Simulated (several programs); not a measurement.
# What each method gives for FeAs2 (Pnnm)

A 6-atom cell of FeAs2 (Pnnm) from a materials database, relaxed with r2SCAN in the unnamed code, was computed with several methods. Space group Pnnm (No. 58), orthorhombic; a = 5.250 Å, b = 5.967 Å, c = 2.872 Å in the conventional setting, 15.00 Å³ an atom. Around Fe lie 6 As at 2.36 Å; around As lie 3 Fe at 2.36 Å and 1 As at 2.49 Å. The values are computed, spin-unpolarised, and not measurements.

```yaml
crystal:
  lattice:
    - [5.25013, 0.00000, 0.00000]
    - [0.00000, 5.96657, 0.00000]
    - [0.00000, 0.00000, 2.87228]
  atoms:
    - { symbol: Fe, position: [0.00000, 0.00000, 0.00000] }
    - { symbol: Fe, position: [0.50000, 0.50000, 0.50000] }
    - { symbol: As, position: [0.17867, 0.36303, 0.00000] }
    - { symbol: As, position: [0.82133, 0.63697, 0.00000] }
    - { symbol: As, position: [0.67867, 0.13697, 0.50000] }
    - { symbol: As, position: [0.32133, 0.86303, 0.50000] }
```

Gaps and times are for a single point on this cell; volume and bulk modulus come from each method's own relaxation or energy curve at fixed shape, which is too stiff where a cell has free coordinates or axes. Times are rough, from shared hosts (Arm Neoverse V1; Arm Neoverse V2). A dagger marks a closed or tiny gap in a crystal that DFT finds insulating: a failure of the method or a wrong SCF state. A double dagger marks a value from a curve with shape and coordinates held. A star marks a curve whose lowest point is an end point. GFN1-xTB (tblite) treats a cluster of cells at its zone centre, which samples few k points: where these miss a band edge, the gap comes out too large for that reason alone. Gaps from k meshes are read at a limited set of points (mesh, symmetry points, PBE's band edges), so each method's own least gap may be somewhat smaller. xTB and the PM methods were fitted mostly to molecules, and can miss a solid's gap by electronvolts. Minimal bases can be far off for gaps. Times of the plane-wave ladder aren't listed, since it ran on unlike processors and cards. The open d shell was run without spin, which may not be the ground state of these methods, hybrids least of all. GLLB-SC's gap includes the derivative discontinuity. d marks a direct gap, i an indirect one (no mark: not told apart), a dash a value that wasn't computed or didn't pass its checks.

| method | kind | gap (eV) | own volume (Å³/atom) | bulk modulus (GPa) | atoms computed | processor time |
| --- | --- | --- | --- | --- | --- | --- |
| PBEsol | semilocal | – | 14.66 | – | 6 | – |
| light PBE (260 eV and a coarse mesh) | light plane-wave | 0.22 i | – | – | 6 | 3.3 s |
| GFN1-xTB (tblite) | tight binding | 0.14† | 13.54*‡ | 176*‡ | cluster | – |
| PBE/SZV (CP2K) | small basis | 0.17 i | 16.50*‡ | 126*‡ | 6 | – |
| LDA | semilocal | 0.22 i | 14.34 | – | 6 | – |
| PBE | semilocal | 0.27 i | 15.28 | 144‡ | 6 | – |
| PBE/DZVP (CP2K) | small basis | 0.27 i | 15.44‡ | 142‡ | 6 | – |
| r2SCAN | semilocal | 0.51 i | 15.00 | 154‡ | 6 | – |
| GLLB-SC (GPAW) | model potential | 0.54 | – | – | 6 | – |
| PBE+SOC | semilocal | 0.25 i | – | – | 6 | – |
| HSE06 | hybrid | 1.33 i | – | – | 6 | – |
| PBE0 | hybrid | 2.02 i | – | – | 6 | – |
| DDH-PBE0 | hybrid | 0.47 i | – | – | 6 | – |
| Hartree-Fock | exact exchange | 5.99 i | – | – | 6 | – |

Volumes against r2SCAN's: PBEsol -2.2 %, LDA -4.4 %, PBE +1.9 %.

Runs without a result: GFN2-xTB (tblite) (single point), PM7 (MOPAC) (single point).

Only the rows marked +SOC include spin-orbit coupling.
